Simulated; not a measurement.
**SiF4: a short molecular-dynamics run**

Aim: set SiF4 (a database structure, 5 atoms, not relaxed) in motion for 30 steps of 2 fs under a Langevin thermostat at 600 K, and see how temperature, energy and positions respond.

Method: DFT PBE, plane waves, PAW, scalar-relativistic, no spin polarisation.

## 1. The starting structure

The cell holds 5 atoms (F4Si): a = 4.701 Å, b = 4.701 Å, c = 4.701 Å, α = 109.47°, β = 109.47°, γ = 109.47°.

Structure file:

```xyz
5
Lattice="-2.7142 2.7142 2.7142 2.7142 -2.7142 2.7142 2.7142 2.7142 -2.7142" Properties=species:S:1:pos:R:3 pbc="T T T"
Si    0.0000    0.0000    0.0000
F     0.9337    0.9337    0.9337
F    -1.7805    1.7805    1.7805
F     1.7805    1.7805   -1.7805
F     1.7805   -1.7805    1.7805
```

## 2. Molecular dynamics

input.yaml

```yaml
crystal:
  lattice:
    - [-2.714165, 2.714165, 2.714165]
    - [2.714165, -2.714165, 2.714165]
    - [2.714165, 2.714165, -2.714165]
  atoms:
    - { symbol: Si, position: [0.0, 0.0, 0.0] }
    - { symbol: F, position: [0.344, 0.344, 0.344] }
    - { symbol: F, position: [0.656, 0.0, 0.0] }
    - { symbol: F, position: [0.0, 0.0, 0.656] }
    - { symbol: F, position: [0.0, 0.656, 0.0] }
kpoints:
  mp_grid: { grid: [4, 4, 4] }
magnetization:
  spin_polarized: false
scf:
  occupations: { method: gaussian, width: 0.1 }
  algorithm: direct_min
  initial_density: { chi_scale: 0.1 }
hamiltonian:
  pseudopotentials: { kind: paw }
  xc: pbe
basis:
  ecutwfc: "800 eV"
md:
  timestep: 2.0
  n_steps: 30
  ensemble: nvt_langevin
  temperature: 600.0
  initial_velocities: maxwell_boltzmann
  seed: 756161
```

On the command line:

```sh
$ dft run input.yaml --threads 2 --pin off --max-ram 2560MiB --backend cpu --events-out ev --progress --plain --runs-dir out
```

What does the calculation give? Wanted: temperature, first and last step; temperature, second half; potential energy, second half; mean square displacement, second half.

**Answer**, as computed:

| quantity | value |
| --- | --- |
| length | 30 steps of 2 fs |
| temperature, first and last step | 480 and 503 K |
| temperature, second half | mean 417 K, from 146 to 635 K |
| potential energy, second half | +23 meV/atom from the start |
| mean square displacement, second half | F 0.025, Si 0.002 Å² |

**Reading.** Against a set 600 K the second half averages 417 K with a spread of 142 K (in equilibrium 5 atoms would scatter by about 219 K, over a far longer run). The farthest move is 0.23 Å, against a mean nearest distance of 1.6 Å at the start: no atom has changed site so far. Settings off the usual here: scf.algorithm, basis.ecutwfc, scf.initial_density.chi_scale. 60 fs on 5 atoms is far too short and small for converged averages.

Timing: the run behind this (5 atoms in its input) took 6.7 min of wall time on 2 threads of Arm Neoverse V1, with a peak memory of 0.63 GiB. The host was shared with other jobs. The program was a development build.
